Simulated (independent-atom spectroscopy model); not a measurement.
InAgSe₂: ion backscattering

Material: InAgSe₂, density 5.841 g/cm³ (from a cell in the Crystallography Open Database). Calculated for a thin film: kinematic factor at the mean atomic weight, Rutherford cross section in the laboratory frame with L'Ecuyer screening, area = atoms × cross section. Energy loss, isotope splitting and nuclear resonances are left out, resolution is ideal, and atoms about as light as the ion give no peak.

Conditions: 2 MeV ⁴He ions, scattering angle 165°.

| energy (keV) | assignment | relative intensity | kinematic factor | cross section (b/sr) |
| --- | --- | --- | --- | --- |
| 1638 | Se | 96.4 | 0.8192 | 1.53 |
| 1728 | Ag | 92.0 | 0.8642 | 2.93 |
| 1744 | In | 100.0 | 0.8719 | 3.18 |

Problem. How do the shares of the listed intensity compare with the atomic fractions?

Solution. In: 34.7 % of the intensity, 25.0 % of the atoms; Se: 33.4 % of the intensity, 50.0 % of the atoms; Ag: 31.9 % of the intensity, 25.0 % of the atoms. The Rutherford cross section grows roughly as Z².
